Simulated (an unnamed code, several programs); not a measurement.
An 8-atom cell of ZnCu₂GeS₄ (I-42m) from a materials database, relaxed with r2SCAN in the unnamed code (plane waves, PAW): space group I-42m (No. 121), tetragonal; conventional cell a = 5.280 Å, c = 10.627 Å, 18.52 Å³ an atom. Around Zn lie 4 S at 2.35 Å; around Cu lie 4 S at 2.28 Å; around Ge lie 4 S at 2.26 Å; around S lie 1 Ge at 2.26 Å and 2 Cu at 2.28 Å and 1 Zn at 2.35 Å. The cell was then scaled with its shape and fractional coordinates held, which makes it stiffer than a relaxed compression. Spin-unpolarised throughout; all numbers are computed.

| V (Å³/atom) | E (meV/atom) |
| --- | --- |
| 17.407 | 19.91 |
| 18.519 | 0.00 |
| 19.074 | 4.20 |
| 19.630 | 15.87 |

(1) Pass a cubic E = c₀ + c₁u + c₂u² + c₃u³, with u = V − 18.657 Å³, through these points.

(2) Where is the minimum, and what bulk modulus follows?

(3) Predict the energy and the pressure at the withheld volume, 17.963 Å³.

Answers

(1) c₀ = 0.27, c₁ = +3.889, c₂ = 13.883, c₃ = -1.4393 (meV and Å³).

(2) dE/du = 0 at u = -0.137, so V₀ = 18.52 Å³. B = V₀ d²E/dV² = 18.52 × (2c₂ + 6c₃u) = 18.52 × 28.950 = 536 meV/Å³, and 1 meV/Å³ is 0.16022 GPa: 86 GPa. A third-order Birch-Murnaghan fit to all five points gives 18.52 Å³ and 85 GPa.

(3) With u = -0.694: E ≈ 4.74 meV and P = −dE/dV ≈ +2.80 GPa. The run gives 4.68 meV and, from its stress, +2.78 GPa.

Timing: 5 of the runs behind this (r2SCAN single point; inputs of 8 atoms) took 25 to 32 s of wall time each (median 28 s), on 2 threads of Arm Neoverse V2. Launch command: `dft run input.yaml --threads 2 --pin off --max-ram 3686MiB --backend cpu --events-out ev --progress --plain --runs-dir out`. The hosts were shared with other jobs. The unnamed code was a development build.
